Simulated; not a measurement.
## K-39 NMR of the central transition in KSrVO4

Cell: a COD entry, atoms as given.

Space group P2_12_12_1 (No. 19); a = 5.8650, b = 7.4910, c = 10.0210 Å.

| site | Wyckoff | site symmetry | x | y | z |
| --- | --- | --- | --- | --- | --- |
| K | 4a | 1 | 0.5135 | 0.5927 | 0.9214 |
| Sr | 4a | 1 | 0.9822 | 0.2490 | 0.8007 |
| V | 4a | 1 | 0.0134 | 0.4753 | 0.0837 |
| O13 | 4a | 1 | 0.2630 | 0.9810 | 0.8321 |
| O17 | 4a | 1 | 0.0601 | 0.2532 | 0.0644 |
| O21 | 4a | 1 | 0.7424 | 0.9449 | 0.8273 |
| O25 | 4a | 1 | 0.0060 | 0.5681 | 0.9246 |

One atom of each set is listed.

Computed with an electronic-structure code: DFT, PBE, plane waves and PAW, scalar-relativistic, 420 eV cutoff, Γ-centred 4×3×2 k-points, Fermi–Dirac smearing 0.02 eV.

K-39 has I = 3/2 and Q = 60.30 mb (Pyykkö 2018); at 9.4 T its Larmor frequency is ν₀ = 18.7 MHz. Only the quadrupole interaction is simulated: positions count from each site's isotropic chemical shift, and J coupling is left out, as are shift anisotropy and dipolar coupling, which fast spinning averages.

Simulated pattern of one K site (fast magic-angle spinning, Gaussian broadening 0.3 kHz):

offset (kHz), height and a bar:
```
   -9.175          0 
   -8.925          0 
   -8.676          4 #
   -8.426         10 ###
   -8.177         15 #####
   -7.927         17 #####
   -7.678         18 #####
   -7.428         18 ######
   -7.179         19 ######
   -6.929         20 ######
   -6.680         21 ######
   -6.430         22 ######
   -6.181         23 #######
   -5.932         24 #######
   -5.682         26 ########
   -5.433         27 ########
   -5.183         30 #########
   -4.934         45 #############
   -4.684         74 ######################
   -4.435         96 #############################
   -4.185        100 ##############################
   -3.936         93 ############################
   -3.686         73 ######################
   -3.437         60 ##################
   -3.187         52 ################
   -2.938         47 ##############
   -2.689         43 #############
   -2.439         40 ############
   -2.190         37 ###########
   -1.940         35 ###########
   -1.691         33 ##########
   -1.441         32 ##########
   -1.192         30 #########
   -0.942         29 #########
   -0.693         28 ########
   -0.443         27 ########
   -0.194         23 #######
    0.055          9 ###
    0.305          0 
    0.554          0
```

Task: Which |C_Q| and η does the pattern imply?

Result: The pattern spans 8.66 kHz before broadening and its centre of gravity is at -3.89 kHz, which fixes P_Q; the places of the horns and steps fix η. That gives P_Q = 1.71 MHz, |C_Q| = 1.51 MHz and η = 0.91. The sign of C_Q can't be read from the pattern.

The largest force is 0.3 eV/Å, so the atoms aren't at the calculated equilibrium and relaxing them would move these values.

Time and hardware: the run behind this (28 atoms in its input) needed 2.5 min of wall time on one thread of Arm Neoverse V1, with a peak memory of 0.99 GiB. Command: `dft run input.yaml --threads 1 --pin off --max-ram 3072MiB --backend cpu --events-out ev --progress --plain --runs-dir out`. The host was shared with other jobs. The program was a development build.
